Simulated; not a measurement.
Computed with DFT PBE, scalar-relativistic, plane waves, PAW. All cells share a 420 eV cutoff and Γ-centred k meshes spaced about 0.3 Å⁻¹ or finer (0.25 for metals, 2π included). No spin polarisation in the final relaxations.

Temperature and zero-point effects are left out. All come from trial cells, and lower structures may exist.

**Question.** Which of these relaxed structures of CdIn2O4 is the lowest in energy?
A.

Space group Fd-3m:1 (No. 227). a = 9.316 Å, b = 9.316 Å, c = 9.316 Å, α = 90.00°, β = 90.00°, γ = 90.00°
```csv
atom,site,symmetry,x,y,z
Cd,8a,-43m,0.5000,0.0000,0.5000
In,16d,.-3m,0.3750,0.8750,0.1250
O,32e,.3m,0.8620,0.1380,0.1380
```

B.

Space group Cmcm (No. 63). a = 3.215 Å, b = 10.664 Å, c = 10.613 Å, α = 90.00°, β = 90.00°, γ = 90.00°
| atom | site | symmetry | x | y | z |
| --- | --- | --- | --- | --- | --- |
| Cd | 4c | m2m | 0.5000 | 0.1129 | 0.7500 |
| In | 8f | m.. | 0.0000 | 0.1328 | 0.0728 |
| O | 4c | m2m | 0.0000 | 0.0382 | 0.2500 |
| O | 8f | m.. | 0.5000 | 0.2714 | 0.1121 |
| O | 4b | 2/m.. | 0.5000 | 0.0000 | 0.5000 |

C.

Space group R-3m:H (No. 166). a = 3.649 Å, b = 3.649 Å, c = 27.329 Å, α = 90.00°, β = 90.00°, γ = 120.00°
```
atom  site  symmetry       x       y       z
  Cd    3a       -3m  0.0000  0.0000  0.0000
  In    6c        3m  0.3333  0.6667  0.8855
   O    6c        3m  0.3333  0.6667  0.9592
   O    6c        3m  0.0000  0.0000  0.8664
```

D.

Space group Imma (No. 74). a = 6.464 Å, b = 6.649 Å, c = 9.329 Å, α = 90.00°, β = 90.00°, γ = 90.00°
```tsv
atom	site	symmetry	x	y	z
Cd	4d	.2/m.	0.7500	0.2500	0.7500
In	4e	mm2	0.5000	0.7500	0.8650
In	4a	2/m..	0.0000	0.0000	0.0000
O	8h	m..	0.0000	0.9948	0.2336
O	8i	.m.	0.2324	0.7500	0.9979
```

**Answer.** A. It has the spinel type, space group Fd-3m (No. 227); the next, D, with space group Imma (No. 74), lies 75 meV/atom higher. Counting O atoms around Cd and In (those within 1.25 times the shortest such distance or 1.15 times the sum of covalent radii, 1.27 where that leaves under three; a slash parts the counts of unlike sites), the lowest has Cd 4, In 6 and the next has Cd 6, In 4/6.

With atoms moved at random, Fd-3m, Imma and Cmcm came back. Without a clear test, and held by symmetry: R-3m. The Fd-3m cell has the structure into which a cell as deposited in COD relaxes. Some types were kept out of the candidates beforehand, so the set may lack a known form.

Cost: 9 of the runs behind this (PBE cell relaxation; inputs of 7 to 14 atoms) took 7.4 s to 8.6 min of wall time each (median 28 s), on one thread of Intel Xeon 6975P-C (Granite Rapids). Launch command: `dft run input.yaml --threads 1 --pin off --max-ram 2560MiB --backend cpu --events-out ev --progress --plain --runs-dir out`. The hosts were shared, so the times are rough. The program was a development build.
